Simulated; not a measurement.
Crystal: HfS3.

```
Hf S
1.0
     5.13401    0.00000    0.00000
     0.00000    3.59888    0.00000
    -1.20588    0.00000    9.08945
Hf S
2 6
Cartesian
  3.2474 0.8997 3.1690
  0.6807 2.6992 5.9205
  2.2129 2.6992 1.6184
  1.7153 0.8997 7.4711
  3.2481 2.6992 5.0165
  0.6800 0.8997 4.0730
  -0.3530 0.8997 7.4699
  4.2811 2.6992 1.6196
```

The cell is a database's computed one.

Base run:

| Property | Result |
| --- | --- |
| Program | unnamed code |
| Functional | r2SCAN |
| Potentials or basis | built-in PAW |
| Cutoff | 500 eV |
| Density cutoff | 2000 eV |
| k mesh | 6 × 8 × 4 |
| Occupations | fixed |
| Spin | no spin polarisation |

Its results: band gap on the k mesh 1.46 eV, indirect (least direct gap 1.49 eV); pressure 0.9 GPa; largest force 0.175 eV/Å.

Q: The run is repeated on the same cell with these changes: functional from r2SCAN to LDA; cutoff from 500 eV to 420 eV; density cutoff from 2000 eV to 1680 eV; level from r2scan to lda. What comes out?

A: Band gap on the k mesh 0.93 eV, indirect (least direct gap 0.97 eV); pressure -4.0 GPa; largest force 0.295 eV/Å.

Caveats: spin-orbit coupling is left out, which moves the levels of the heavy elements; the PAW data sets come from PBE, with cores solved anew for the run's functional, which leaves a small shift of forces and pressure.

Not every run made on this cell is shown here.

Wall time of the runs with 8 atoms in the input: LDA band structure, 16 s; r2SCAN band structure, 32 s. They ran on 2 threads of AMD EPYC 7R13 (Zen 3). Launch command: `dft run input.yaml --threads 2 --pin off --max-ram 29491MiB --backend cpu --events-out ev --progress --plain --runs-dir out`. Each time covers all that its run computed. The hosts were shared with other jobs. The program was a development build.
